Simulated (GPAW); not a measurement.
Write an ASE script for GPAW 26.7.0 that does the following.

| Property | Result |
| --- | --- |
| Task | equation of state |
| Functional | OLYP |
| Dispersion | D3 |
| Potentials or basis | PAW data sets generated in the run's folder for this functional |
| Cutoff | 800 eV |
| Basis | pw |
| k mesh | 10 × 10 × 10 |
| Occupations | fermi-dirac, width 0.05 eV |
| Spin | no spin polarisation |
| Eigensolver | davidson |
| Maxiter | 150 |
| Eos scales | [0.94, 0.96, 0.98, 1.0, 1.02, 1.04, 1.06] |

The system is SiC (Moissanite 3C).

```
Si C
1.0
     0.00000    2.17900    2.17900
     2.17900    0.00000    2.17900
     2.17900    2.17900    0.00000
Si C
1 1
Direct
  0.00000 0.00000 0.00000
  0.75000 0.75000 0.75000
```

These files were run (other wordings do the same):

run.py

```python
from ase import Atoms
from ase.calculators.mixing import SumCalculator
from ase.eos import EquationOfState
from ase.io import Trajectory
from ase.units import GPa
from dftd3.ase import DFTD3
from gpaw import GPAW, PW, setup_paths

setup_paths.insert(0, '.')

atoms = Atoms(['Si', 'C'],
              cell=[[0.0, 2.179, 2.179],
                    [2.179, 0.0, 2.179],
                    [2.179, 2.179, 0.0]],
              scaled_positions=[[0.0, 0.0, 0.0],
                                [0.75, 0.75, 0.75]],
              pbc=True)

traj = Trajectory('eos.traj', 'w')
volumes, energies = [], []
for x in [0.94, 0.96, 0.98, 1.0, 1.02, 1.04, 1.06]:
    a = atoms.copy()
    a.set_cell(atoms.cell * x**(1 / 3), scale_atoms=True)
    calc = GPAW(mode=PW(800),
                xc='GGA_X_OPTX+GGA_C_LYP',
                kpts={'size': (10, 10, 10), 'gamma': True},
                occupations={'name': 'fermi-dirac', 'width': 0.05},
                nbands=11,
                convergence={'density': 1e-05, 'energy': 1e-05},
                eigensolver='davidson',
                maxiter=150,
                txt=f'eos-{x:.2f}.txt')
    a.calc = SumCalculator([calc, DFTD3(method='olyp', damping='d3zero')])
    energies.append(a.get_potential_energy())
    volumes.append(a.get_volume())
    p = -a.get_stress()[:3].mean() / GPa
    calc.write(f'eos-{x:.2f}.gpw')
    traj.write(a)
    print(f'{x:.2f} {volumes[-1]:10.4f} A^3 {energies[-1]:14.6f} eV {p:9.3f} GPa', flush=True)

v0, e0, B = EquationOfState(volumes, energies, eos='birchmurnaghan').fit()
print(f'V0 = {v0:.4f} A^3, E0 = {e0:.6f} eV, B0 = {B / GPa:.2f} GPa')
```

Potentials or basis: PAW data sets generated in the run's folder for this functional, pw.

The run is started by

```bash
$ gpaw-setup -f GGA_X_OPTX+GGA_C_LYP C Si
$ OMP_NUM_THREADS=1 python run.py
```

Results of the run:

```json
{
  "Equilibrium volume": "10.22 Å³/atom",
  "Bulk modulus": "224 GPa",
  "Pressure derivative of the bulk modulus": "3.9"
}
```

Wall time 81 s on 1 thread of Intel(R) Xeon(R) Platinum 8259CL CPU @ 2.50GHz (Skylake/Cascade Lake), on a shared host, peak memory 0.23 GiB.
